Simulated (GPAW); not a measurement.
ZnO, 8 atoms in the cell. The typed cell holds 8 atoms: a = 3.288 Å, b = 5.695 Å, c = 7.130 Å, α = 90.00°, β = 90.00°, γ = 90.00°. The cell comes from a database or a generator and needn't be the stable form of this composition. The cell isn't the ideal one: a zone-boundary wave of random shape, sigma 0.02 Å.

* Program: GPAW 26.7.0
* Task: dielectric tensor
* Functional: PBE
* Potentials or basis: GPAW PAW data sets (gpaw-data 1.2.1)
* Cutoff: 650 eV
* Basis: pw
* k mesh: 4 × 3 × 2
* Occupations: fermi-dirac, width 0.001 eV
* Spin: no spin polarisation
* Response ecut: 80 eV
* Maxiter: 150
* Response k mesh: 3 × 2 × 2
* Response bands: 100
* Kernels: ["RPA"]
* Coarser k mesh: 3 × 2 × 2

Potentials or basis: GPAW PAW data sets (gpaw-data 1.2.1), pw.

The run is started by

```console
$ OMP_NUM_THREADS=1 python run.py
```

Hardware: 1 thread of Arm Neoverse V1, on a shared host.

Task: Estimate the wall time of this run.

Result: Wall time 8.7 min on 1 thread of Arm Neoverse V1 (shared host), peak memory 0.63 GiB. Counts: scf iterations 70, plane waves 5056, bands 57, k points 14.
